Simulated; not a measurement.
YSi:

```
CELL_PARAMETERS angstrom
2.14330 -5.28377 0.00000
2.14330 5.28377 0.00000
0.00000 0.00000 3.83365
ATOMIC_POSITIONS crystal
Y 0.85937 0.14063 0.25000
Y 0.14063 0.85937 0.75000
Si 0.57552 0.42448 0.25000
Si 0.42448 0.57552 0.75000
```

The cell is a database's computed one.

- Program: an electronic-structure code
- Task: relaxation of cell and atoms
- Functional: RPBE
- Potentials or basis: built-in PAW
- Cutoff: 420 eV (not typed: the program's choice for these potentials)
- k mesh: 7 × 7 × 7
- Occupations: fermi-dirac, width 0.05 eV
- Spin: no spin polarisation

At the start: volume 21.71 Å³/atom.

Problem. Where does the relaxation end?

Solution. It ends after 5 steps and the volume is 22.18 Å³/atom (+2.2 %); space group Cmcm (No. 63, to 0.05 Å).

The path:
```csv
step,energy change (eV),largest force (eV/Å),volume (Å³)
1,0.0000,0.0459,86.83
2,-0.0109,0.0499,88.52
3,-0.0113,0.0197,88.71
4,-0.0114,0.0017,88.71
5,-0.0115,0.0017,88.71
```

Final structure:
```
Y Si
1.0
     2.15532   -5.31616    0.00000
     2.15532    5.31616    0.00000
     0.00000    0.00000    3.87109
Y Si
2 2
Direct
  0.85986 0.14014 0.25000
  0.14014 0.85986 0.75000
  0.57597 0.42403 0.25000
  0.42403 0.57597 0.75000
```

Caveat: the plane-wave basis is chosen anew once the cell has moved, so the energies of steps on either side of that aren't comparable; the PAW data sets come from PBE, with cores solved anew for the run's functional, which leaves a small shift of forces and pressure.

The RPBE cell relaxation behind this (4 atoms in its input) took 15 s on 2 threads of Arm Neoverse V2, with a peak memory of 0.43 GiB. The command was `dft run input.yaml --threads 2 --pin off --max-ram 5120MiB --backend cpu --events-out ev --progress --plain --runs-dir out`. The host was shared, and the program was a development build.
